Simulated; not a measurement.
Crystal: EuFe2As2.

```
Eu As Fe
1.0
    -1.95310    1.95310    6.06235
     1.95310   -1.95310    6.06235
     1.95310    1.95310   -6.06235
Eu As Fe
1 2 2
Direct
  0.00000 0.00000 0.00000
  0.63750 0.63750 0.00000
  0.36250 0.36250 0.00000
  0.75000 0.25000 0.50000
  0.25000 0.75000 0.50000
```

| Property | Result |
| --- | --- |
| Program | unnamed code |
| Task | relaxation of cell and atoms |
| Functional | BLYP |
| Dispersion | D3(BJ) |
| Potentials or basis | built-in PAW |
| Cutoff | 420 eV (not typed: the program's choice for these potentials) |
| k mesh | 10 × 10 × 10 |
| Occupations | fermi-dirac, width 0.05 eV |
| Spin | collinear spin, ferromagnetic start |
| Starting moments | [7.0, 0.0, 0.0, 3.0, 3.0] μB |

At the start: volume 18.50 Å³/atom.

Q: How do energy, volume and symmetry change on relaxing?

A: It ends after 12 steps and the volume is 16.36 Å³/atom (-11.6 %); space group I4/mmm (No. 139, to 0.05 Å); moment 6.83 μB per cell.

The path:
| step | energy change (eV) | largest force (eV/Å) | volume (Å³) |
| --- | --- | --- | --- |
| 1 | 0.0000 | 0.6656 | 92.50 |
| 2 | -0.1981 | 0.8032 | 83.44 |
| 3 | -0.2575 | 0.1113 | 84.11 |
| 4 | -0.3010 | 0.0789 | 83.79 |
| 5 | -0.3499 | 0.3581 | 83.08 |
| 6 | -0.3629 | 0.0939 | 82.41 |
| 7 | -0.3646 | 0.0246 | 81.83 |
| 8 | -0.3647 | 0.0148 | 81.87 |
| 9 | -0.3647 | 0.0009 | 81.85 |
| 10 | -0.3616 | 0.0013 | 81.85 |
| 11 | -0.3616 | 0.0001 | 81.80 |
| 12 | -0.3616 | 0.0001 | 81.80 |

Final structure:
```
Eu As Fe
1.0
    -1.97349    1.97349    5.25085
     1.97349   -1.97349    5.25085
     1.97349    1.97349   -5.25085
Eu As Fe
1 2 2
Direct
  0.00000 0.00000 0.00000
  0.63770 0.63770 0.00000
  0.36230 0.36230 0.00000
  0.75000 0.25000 0.50000
  0.25000 0.75000 0.50000
```

Caveat: the plane-wave basis is chosen anew once the cell has moved, so the energies of steps on either side of that aren't comparable; the volume moved by -12 % from the deposited cell, more than functionals usually miss; without U or exact exchange the f levels are misplaced, which can close gaps and shift moments and volumes; only a ferromagnetic start was run, and an antiferromagnetic order may lie lower in energy; the PAW data sets come from PBE, with cores solved anew for the run's functional, which leaves a small shift of forces and pressure.

The BLYP+D3(BJ) cell relaxation behind this (5 atoms in its input) took 7.9 min (wall time) on 2 threads of Intel Xeon Platinum 8259CL (Skylake/Cascade Lake), with a peak memory of 1.3 GiB. The command was `dft run input.yaml --threads 2 --pin off --max-ram 5632MiB --backend cpu --events-out ev --progress --plain --runs-dir out`. The host was shared with other jobs. The program was a development build.
